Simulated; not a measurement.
# GaFeO3: a closer look at a trial structure

Aim: for this structure of GaFeO3, see whether it has a gap, which orbitals make up the states near it and how charge is shared, tighten the relaxation and compute its phonons.

Computed with an electronic-structure code (DFT PBE, scalar-relativistic, plane waves, PAW, unless a step's input says otherwise).

1 further run of the same task is left out (it didn't finish). Runs told in other sessions of the task aren't counted.

**The experiment to reproduce.**

These values concern the rhombohedral polymorph, not the more familiar orthorhombic GaFeO₃. X-ray diffraction with Rietveld refinement, on hydrothermally grown powder annealed at 600 °C, gives a = 5.0223 ± 0.0008 Å and c = 13.6286 ± 0.0001 Å in the hexagonal setting, with a volume of 297.72 ± 0.06 Å³ for six formula units [1]. Ga and Fe share sites in this material [1], so a calculation with fully ordered cations describes a different arrangement, and agreement to the last quoted digits would mean little.

The optical data come from nanostructured films about 225 nm thick on FTO. A direct Tauc plot gives a gap of 2.26 eV and an indirect one 1.84 eV; direct transitions are considered predominant, partly on the strength of calculations [1]. The direct value is the better one to set beside a computed absorption edge. The indirect value is doubtful as a band gap, because it falls between two Fe³⁺ ligand-field transitions, ⁶A₁g → ⁴T₁g at 1.55 eV and ⁶A₁g → ⁴T₂g at 1.95 eV [1], whose absorption may distort the extrapolation. Both transitions change the spin and call for a multiplet treatment, not band-energy differences.

Photoemission from the films places lattice O 1s at 530 eV, Fe 2p₃/₂ at 711.2 eV and Fe 2p₁/₂ at 724.6 eV; the Ga 2p doublet is split by about 26.9 eV [1]. The binding energies include core-hole relaxation and are no direct test of ground-state orbital energies. The Ga splitting is essentially atomic and tests the relativistic treatment of the core more than the crystal structure.

Sources

[1] "Pristine GaFeO3 Photoanodes with Surface Charge Transfer Efficiency of Almost Unity at 1.23 V for Photoelectrochemical Water Splitting" (2023, doi:10.1002/advs.202205907)

The values used for the comparison:

“Pristine GaFeO3 Photoanodes with Surface Charge Transfer Efficiency of Almost Unity at 1.23 V for Photoelectrochemical Water Splitting”, 2023, pmc:10015867 reports, for a powder of GaFeO3: lattice constant a 5.0223 ± 0.0008 Å; lattice constant c 13.6286 ± 0.0001 Å.

The results are compared with them further down.

## 1. The system as given

The structure is trigonal, space group R3c (No. 161). Conventional cell: a = 5.068 Å, b = 5.068 Å, c = 13.691 Å, α = 90.00°, β = 90.00°, γ = 120.00°. Ga (site symmetry 3) is surrounded by 6 O at 1.96 to 2.10 Å. Fe (site symmetry 3) has 6 O at 1.95 to 2.13 Å in its first shell of neighbours. O (site symmetry 1) has 2 Fe at 1.95 to 2.13 Å and 2 Ga at 1.96 to 2.10 Å in its first shell of neighbours.

Structure file:

```cif
data_structure
_symmetry_space_group_name_H-M 'R3c:H'
_symmetry_Int_Tables_number 161
_cell_length_a 5.0684
_cell_length_b 5.0684
_cell_length_c 13.6907
_cell_angle_alpha 90.000
_cell_angle_beta 90.000
_cell_angle_gamma 120.000
_cell_volume 304.58
loop_
_atom_site_label
_atom_site_type_symbol
_atom_site_symmetry_multiplicity
_atom_site_Wyckoff_symbol
_atom_site_fract_x
_atom_site_fract_y
_atom_site_fract_z
_atom_site_occupancy
Ga1 Ga 6 a 0.66667 0.33333 0.18808 1
Fe1 Fe 6 a 0.33333 0.66667 0.31019 1
O1 O 18 b 0.36353 0.02851 0.08391 1
```

It is the end of an earlier relaxation with the same method, from a generated guess; it needn't be the stable form of this composition. At a tolerance of 0.02 Å it has space group R3c (No. 161); it has 10.15 Å³/atom, an uncorrected energy of -1.49 eV/atom over the elements.

## 2. Electronic structure at the relaxed geometry

Contents of input.yaml:

```yaml
crystal:
  lattice:
    - [2.5342041562, 1.4631234518, 4.5635549755]
    - [-2.5342041562, 1.4631234518, 4.5635549755]
    - [0.0, -2.9262469035, 4.5635549755]
  atoms:
    - { symbol: Ga, position: [0.1452560379, 0.1452560379, 0.1452560379] }
    - { symbol: Ga, position: [0.6452560388, 0.6452560388, 0.6452560388] }
    - { symbol: Fe, position: [0.3564750379, 0.3564750379, 0.3564750379], spin: -3.85 }
    - { symbol: Fe, position: [0.8564750471, 0.8564750471, 0.8564750471], spin: 3.85 }
    - { symbol: O, position: [0.9446015693, 0.251109961, 0.5525573932] }
    - { symbol: O, position: [0.251109961, 0.5525573932, 0.9446015693] }
    - { symbol: O, position: [0.4446015624, 0.052557429, 0.7511099237] }
    - { symbol: O, position: [0.7511099237, 0.4446015624, 0.052557429] }
    - { symbol: O, position: [0.052557429, 0.7511099237, 0.4446015624] }
    - { symbol: O, position: [0.5525573932, 0.9446015693, 0.251109961] }
basis:
  ecutwfc: 420
kpoints:
  mp_grid: { grid: [6, 6, 6] }
  band_path:
    path:
      - [[0.0, 0.0, 0.0], [-0.5, -0.5, -0.5], [-0.5, -0.23519404, -0.76480596]]
      - [[-0.23519404, 0.23519404, -0.5], [0.0, 0.0, -0.5], [0.0, 0.0, 0.0], [0.0, 0.36759702, -0.36759702]]
      - [[-0.36759702, 0.0, -0.63240298], [-0.5, 0.0, -0.5], [0.0, 0.0, 0.0]]
    npoints: 14
hamiltonian:
  xc: pbe
scf:
  occupations: { method: gaussian, width: 0.02 }
  n_extra_bands: 25
output:
  forces: true
  stress: true
  eigenvalues: true
  populations: true
  dos: { projected: true, de: 0.02, nscf_kmesh: { grid: [9, 9, 9] } }
  bader: true
magnetization:
  spin_polarized: true
checkpoint:
  read: start.run
  write: ck
  compress: false
  write_wavefunctions: false
  write_every: 100000
```

Started as:

```console
$ dft run input.yaml --threads 4 --pin off --max-ram 8192MiB --backend cpu --events-out ev --progress --plain --runs-dir out
```

The log of the run:

```text
Warning: RAYON_NUM_THREADS=4 ignored (pool sized by the plan → 4); use --threads N
scf.n_extra_bands = 25 over 47 filled bands (N_el = 94.0): the run solves 72 bands
Engine: dft, x86_64-unknown-linux-gnu
Pseudopotentials: kind: paw
Pseudopotential: Ga, paw, valence charge 13, recommended cutoff 420 eV (normal), Ga.paw
Pseudopotential: Fe, paw, valence charge 16, recommended cutoff 420 eV (normal), Fe.paw
Pseudopotential: O, paw, valence charge 6, recommended cutoff 420 eV (normal), O.paw
Functional definition: PBE
  parameter kappa = 0.804
  parameter beta = 0.06672455060314922
  exchange = pbe_x(kappa = kappa, mu = beta*pi^2/3)
  correlation = pbe_c(beta = beta)
Crystal: 10 atoms, lattice volume = 101.526 Å³
Basis set: ecut = 420 eV, 1947 PW (Γ), exchange–correlation on 80×80×80 points (8 copies of the dense FFT grid, shifted against one another)
Bands: 72, of which v1, the nominal top of the filled ones, is band 47 counted from 1 (46 counted from 0)
Symmetry: 3 space group operations
Space group: R3 (ITA 146), of the structure as read, at distance tolerance 4.7e-5 Å
Magnetic group: BNS 161.71 (UNI 1301), of the structure as read, at distance tolerance 4.7e-5 Å
k-points: 40 of 216 (time reversal used)
Non-local potential: Ga, projectors of the file, l = 0: 2, l = 1: 2, l = 2: 3, l = 3: 1
Non-local potential: Fe, projectors of the file, l = 0: 3, l = 1: 2, l = 2: 3, l = 3: 1
Non-local potential: O, projectors of the file, l = 0: 2, l = 1: 2, l = 2: 1
PAW form: soft (Blöchl's): semilocal exchange-correlation on the pseudo side does not see the compensation charge
PAW one-centre angular grid: Ga, 590 points (default); XC on 64 Gauss nodes
PAW one-centre angular grid: Fe, 590 points (default); XC on 64 Gauss nodes
PAW one-centre angular grid: O, 110 points (default); XC on 64 Gauss nodes
Initial density: read from a saved state, or passed on in memory by an earlier SCF of this step, an earlier step, the calling program or the single point that the run made first
Starting moments: Σ|m| = 7.7 μB on 2 of 10 sites; this step starts from the density that it was given
Initial wavefunctions: pseudopotential atomic-orbital guess
Functional: x = pbe(κ = 0.804, μ = 0.2195149727645171), c = pbe(β = 0.06672455060314922)
iter 1 solved again at ethr=4.76e-8 eV; its pass at ethr=3.10e-3 eV (dr2=4.47e-5 eV) is discarded
SCF iter   1: F=—  HF=-19931.716942 eV  |F-HF|=—  |Δ(HF+E_count)|=         —  Δρ=4.08e-7 (↑4.08e-7 ↓3.91e-7)  dr2=2.19e-10  dr2_m=4.22e-11  M=0.000 μB ∫|m|=8.215 μB  β_m=0.30  ethr=4.76e-8  ⟨swp⟩=3.1  Hψ=38937  notcnv=0
eigensolver tolerance schedule: the retry pair's looser diagonalisation over-reported the residual by 204027.06 of it (diagonalisation noise at an unbounded share of the residual, at the tolerance the schedule requests for it); recorded, not acted on — ethr = c·dr2/N_el stays at c = 1.0e-1
preconditioner: auto → Resta (q_TF=auto, 2.693 Å⁻¹)  ε∞=4.2  [insulator: Δε(μ)=0.808 eV  Ē_g=18.072 eV  σ=0.020 eV  W_gap=1.00  n_scr=26 (ndim 8)  ℏωp=32.5 eV  f_vac=0.023  D(μ)=0.00/eV (n_scr^D=0)  ε∞_Penn≈4.2]
spin=Collinear: Resta preconditioning applied to the charge; magnetization (m = ρ↑ − ρ↓) channel mixes plain (no charge-response kernel on spin).
SCF iter   2: F=-19931.716942 eV  HF=-19931.716942 eV  |F-HF|=3.64e-12  |Δ(HF+E_count)|=   4.15e-8  Δρ=8.30e-8 (↑7.61e-8 ↓8.30e-8)  dr2=1.52e-11  dr2_m=1.08e-12  M=0.000 μB ∫|m|=8.215 μB  ethr=1.00e-12  ⟨swp⟩=5.6  Hψ=19399  notcnv=0
SCF 1 converged in 2 iterations: F = -19931.716942 eV  dr2 = 1.52e-11
NSCF: frozen V_eff on 101 k-points
NSCF: frozen V_eff on 125 k-points
SCF converged after 2 iterations
Magnetization: 0.0000 μB (47.0000 up, 47.0000 down)
Absolute magnetization: 8.2194 μB (∫|ρ↑−ρ↓|, with the PAW one-centre terms)
Spin contamination: 4.3443 ħ² per cell (⟨S²⟩ above its minimum at these occupations)
Per-site moments (μB) at R_I (Å): [(-0.004838106339977101, 0.8081587679019938), (0.004838096711007961, 0.8081587394374387), (-3.497848094010572, 0.8057654617780253), (3.49784817817094, 0.8057655164051573), (0.05991946150300343, 0.8057655164051573), (0.05991946150300342, 0.8057655164051574), (-0.05991945179323667, 0.8057654617780253), (-0.059919451793236524, 0.8057654617780253), (-0.059919451793236565, 0.8057654617780255), (0.05991946150300359, 0.8057655164051574)]
Free energy (F): -19931.716942 eV
Harris-Foulkes:  -19931.716942 eV  (|F-HF|=3.64e-12)
Internal energy: -19931.716942 eV  (E = F + TS)
E sigma→0 (E₀):  -19931.716942 eV
Fermi energy:    10.830071 eV
--- Per-component energies (eV) ---
  E_band       = -686.147603
  E_kinetic    = 1955.868868
  E_local      = -10478.020433  (includes V_loc(G=0)·N_el)
  E_nonlocal   = 1606.667207
  E_hartree    = 4433.935838
  E_xc         = -805.437434
  E_vxc        = -970.748813  (∫ρ·V_xc dr)
  E_paw        = -7680.416980  (= ΣΔE_a)
  E_vpaw       = -1667.802334  (= ΣTr[D̂ρ^β])
  E_aug_tail   = 0.016458  (compensation charges beyond the density's cutoff)
  E_ewald      = -8964.330465
  E_smearing   = -0.000000  (= −TS)
  E_closure    = 0.000000  (closes the sum)
  Σ components = -19931.716942   (vs F -19931.716942, Δ=0.00e0)
--- Forces (eV/Å), atoms counted from 1 ---
  atom   1  Ga    -0.00000000     0.00000000     0.00478676
  atom   2  Ga     0.00000000     0.00000000     0.00478773
  atom   3  Fe    -0.00000000    -0.00000000    -0.00055234
  atom   4  Fe    -0.00000000    -0.00000000    -0.00055276
  atom   5  O      0.00052281     0.00245347    -0.00141218
  atom   6  O      0.00186336    -0.00167950    -0.00141218
  atom   7  O      0.00238750    -0.00077584    -0.00141118
  atom   8  O     -0.00052185     0.00245555    -0.00141118
  atom   9  O     -0.00186564    -0.00167971    -0.00141118
  atom  10  O     -0.00238617    -0.00077396    -0.00141218
  max |Σ_I F_I| component: 6.78e-7 eV/Å
--- Stress (GPa, compression-positive) ---
       -0.004293       0.000000       0.000000
       -0.000000      -0.004293      -0.000000
        0.000000      -0.000000      -0.025938
  P = ⅓ Tr σ = -0.0115 GPa (-0.115 kbar)
--- Band table (eV; the first three rows and the last of 80) ---
  k-point 0 ↑: bands = ["-79.7521", "-75.2887", "-45.7587", "-45.7452", "-45.7452", "-41.3999", "-41.3940", "-41.3940", "-9.2564", "-7.6000", "-7.6000", "-7.5452", "-7.4465", "-7.4465", "-3.6394", "-3.6394", "-3.4764", "-3.4764", "-3.4705", "-3.4457", "-3.4219", "-3.4219", "-2.8791", "-2.8791", "2.0336", "4.0384", "4.0384", "4.6026", "5.0185", "5.0185", "5.1780", "5.7885", "5.7885", "6.0743", "6.1027", "7.2697", "7.2697", "7.3267", "7.6242", "7.6242", "8.5426", "8.5426", "8.8714", "8.8714", "8.9289", "10.0315", "10.0315", "11.3237", "11.6556", "11.6556", "12.6087", "13.0525", "13.0525", "16.6226", "18.1482", "18.8367", "19.5235", "19.5235", "20.7907", "21.2878", "21.7092", "21.7092", "22.4876", "22.4876", "23.2601", "23.9430", "23.9430", "24.2170", "26.6911", "26.6911", "27.1351", "28.4268"]
  k-point 1 ↑: bands = ["-79.7521", "-75.2887", "-45.7587", "-45.7452", "-45.7452", "-41.3999", "-41.3940", "-41.3940", "-9.1464", "-7.6804", "-7.6127", "-7.5579", "-7.4737", "-7.4637", "-3.6239", "-3.6083", "-3.4780", "-3.4754", "-3.4601", "-3.4365", "-3.4245", "-3.4122", "-2.9433", "-2.9321", "2.1458", "3.8412", "4.1119", "4.6992", "4.8460", "5.0249", "5.2527", "5.5737", "5.9005", "6.3662", "6.5908", "7.1776", "7.2585", "7.4175", "7.6088", "7.7246", "8.2832", "8.4394", "8.6011", "8.7432", "8.8324", "9.8925", "10.1361", "11.3743", "11.5613", "11.6572", "12.8551", "13.0157", "13.3152", "16.7154", "17.8833", "18.4869", "19.8756", "20.0170", "20.5455", "20.9202", "21.5543", "21.7502", "22.6177", "22.7769", "23.2819", "23.6827", "24.1500", "24.5868", "25.6830", "26.7500", "27.6346", "27.7891"]
  k-point 2 ↑: bands = ["-79.7521", "-75.2887", "-45.7587", "-45.7453", "-45.7452", "-41.3999", "-41.3940", "-41.3940", "-8.8407", "-7.9802", "-7.6383", "-7.5577", "-7.5080", "-7.4923", "-3.5838", "-3.5418", "-3.4959", "-3.4715", "-3.4509", "-3.4439", "-3.3907", "-3.3407", "-3.0956", "-3.0645", "2.4607", "3.3785", "4.4034", "4.6254", "4.8867", "5.0679", "5.4405", "5.6612", "6.1532", "6.2966", "6.8484", "7.1579", "7.2889", "7.4296", "7.6152", "7.7152", "8.0496", "8.2954", "8.4438", "8.5186", "8.7164", "9.8755", "10.1862", "11.3775", "11.4546", "11.6300", "12.7636", "12.9518", "14.3750", "16.2457", "17.7499", "18.8009", "19.2502", "20.0860", "20.8200", "20.9926", "21.5519", "21.7615", "22.5960", "23.0128", "23.4830", "23.5847", "24.2292", "24.6433", "25.6723", "26.2273", "26.4994", "26.9183"]
  k-point 39 ↓: bands = ["-79.7521", "-75.2887", "-45.7587", "-45.7452", "-45.7452", "-41.4000", "-41.3940", "-41.3940", "-8.5404", "-8.4399", "-7.5814", "-7.5814", "-7.4736", "-7.4736", "-3.4873", "-3.4873", "-3.4840", "-3.4840", "-3.4746", "-3.4703", "-3.2564", "-3.2564", "-3.2446", "-3.2446", "3.4913", "3.5535", "4.6671", "4.6671", "5.0231", "5.0231", "5.2515", "5.6035", "5.8959", "5.8959", "6.6011", "6.6011", "6.9523", "7.0888", "7.8391", "7.8599", "7.8599", "8.1894", "8.1894", "8.5737", "8.5737", "10.2633", "10.2633", "11.2340", "11.6263", "11.6263", "12.8537", "12.8537", "15.2765", "15.3119", "18.3167", "18.3661", "20.7811", "20.7811", "20.8429", "20.8429", "21.0074", "21.8121", "23.1909", "23.1909", "23.3175", "23.5096", "23.5096", "23.6620", "25.2604", "25.5401", "27.5720", "27.5720"]
--- Löwdin populations: 10 sites ---
  site symbol       q [e]    m [muB]
     0     Ga     12.1239    -0.0066
     1     Ga     12.1239     0.0066
     2     Fe     14.5054    -3.7050
     3     Fe     14.5054     3.7050
     4      O      6.7275     0.0880
     5      O      6.7275     0.0880
     6      O      6.7275    -0.0880
     7      O      6.7275    -0.0880
     8      O      6.7275    -0.0880
     9      O      6.7275     0.0880
  spilling = 0.004003 (of n_electrons = 94.000000)
--- Bader charges: 10 sites ---
  site symbol  charge [e]  shift [e]    m [muB]
     0     Ga      1.8908     0.0098    -0.0104
     1     Ga      1.8908     0.0098     0.0104
     2     Fe      1.6845     0.0004    -3.7925
     3     Fe      1.6845     0.0004     3.7925
     4      O     -1.1918     0.0034     0.0742
     5      O     -1.1918     0.0034     0.0742
     6      O     -1.1918     0.0034    -0.0742
     7      O     -1.1918     0.0034    -0.0742
     8      O     -1.1918     0.0034    -0.0742
     9      O     -1.1918     0.0034     0.0742
  estimated error of the sums over rays = 3.5e-4 e
```

Run time: 3 min. Hardware: 4 threads of Intel Xeon at 2.50GHz (Skylake/Cascade Lake), shared host; peak memory 1.2 GiB.

start.run is the saved state of the run that this one goes on from.

Per atom:

| atom | moment in the atom's sphere (μB) | Löwdin electrons | Bader charge (e) | Bader volume (Å³) |
| --- | --- | --- | --- | --- |
| Ga1 | 0.00 | 12.12 | +1.89 | 7.7 |
| Ga2 | 0.00 | 12.12 | +1.89 | 7.7 |
| Fe3 | -3.50 | 14.51 | +1.68 | 8.2 |
| Fe4 | 3.50 | 14.51 | +1.68 | 8.2 |
| O5 | 0.06 | 6.73 | -1.19 | 11.6 |
| O6 | 0.06 | 6.73 | -1.19 | 11.6 |
| O7 | -0.06 | 6.73 | -1.19 | 11.6 |
| O8 | -0.06 | 6.73 | -1.19 | 11.6 |
| O9 | -0.06 | 6.73 | -1.19 | 11.6 |
| O10 | 0.06 | 6.73 | -1.19 | 11.6 |

The Löwdin counts miss 0.38 of the 94 electrons, which the atomic orbitals do not span, so they are no charges.

bands.tsv at the labelled points (eV, zero at the valence-band top; the bands nearest the gap):

```
point  band 46 up  band 46 dn  band 47 up  band 47 dn  band 48 up  band 48 dn  band 49 up  band 49 dn
    Γ       -0.40       -0.40       -0.40       -0.40        0.89        0.89        1.22        1.22
    T       -0.17       -0.17       -0.17       -0.17        0.80        0.80        1.19        1.19
   H2       -0.45       -0.45       -0.34       -0.34        0.95        0.95        0.98        0.98
   H0       -0.45       -0.45       -0.34       -0.34        0.95        0.95        0.98        0.98
    L       -0.43       -0.43       -0.34       -0.34        0.84        0.84        1.06        1.06
    Γ       -0.40       -0.40       -0.40       -0.40        0.89        0.89        1.22        1.22
   S0       -0.45       -0.45       -0.31       -0.31        0.90        0.90        0.96        0.96
   S2       -0.45       -0.45       -0.31       -0.31        0.90        0.90        0.96        0.96
    F       -0.60       -0.60       -0.30       -0.30        0.86        0.86        1.01        1.01
    Γ       -0.40       -0.40       -0.40       -0.40        0.89        0.89        1.22        1.22
```

Highest filled and lowest empty level along the path:

```
distance (1/Å)  highest filled (eV)  lowest empty (eV)
          0.00                -0.40               0.89
          0.20                -0.13               0.85
          0.39                 0.00               0.82
          0.59                -0.09               0.80
          0.78                -0.18               0.82
          0.97                -0.26               0.90
          1.16                -0.36               0.97
          1.34                -0.34               0.95
          1.47                -0.33               0.91
          1.64                -0.35               0.88
          1.80                -0.34               0.85
          1.98                -0.33               0.85
          2.20                -0.25               0.95
          2.41                -0.29               0.94
          2.63                -0.39               0.89
          2.88                -0.39               0.93
          3.14                -0.33               0.96
          3.40                -0.32               0.88
          3.59                -0.31               0.90
          3.68                -0.30               0.89
          3.78                -0.29               0.88
          3.87                -0.29               0.87
          4.04                -0.32               0.87
          4.28                -0.34               0.96
          4.53                -0.29               0.92
          4.77                -0.40               0.89
```

States per cell in windows of 1 eV, from dos.tsv and pdos.tsv (zero at the valence-band top):

```
from  to  total  Ga 4s  Fe 3d  O 2p
  -8  -7   2.38   0.57   0.23  1.40
  -7  -6   2.79   0.21   0.43  1.77
  -6  -5   7.69   0.06   2.10  4.65
  -5  -4   6.57   0.11   1.93  3.99
  -4  -3   7.98   0.07   2.26  5.10
  -3  -2   9.53   0.04   2.19  6.84
  -2  -1   4.80   0.02   0.97  3.65
  -1   0   3.99   0.01   1.84  1.95
   0   1   2.64   0.03   2.24  0.30
   1   2   3.37   0.02   2.69  0.59
   2   3   4.07   0.05   2.66  1.09
   3   4   0.38   0.14   0.02  0.11
   4   5   1.23   0.56   0.02  0.38
   5   6   1.89   0.91   0.03  0.60
```

Below -8 eV lie 48 or so more states.

(Part 1 of 3 ends here.)
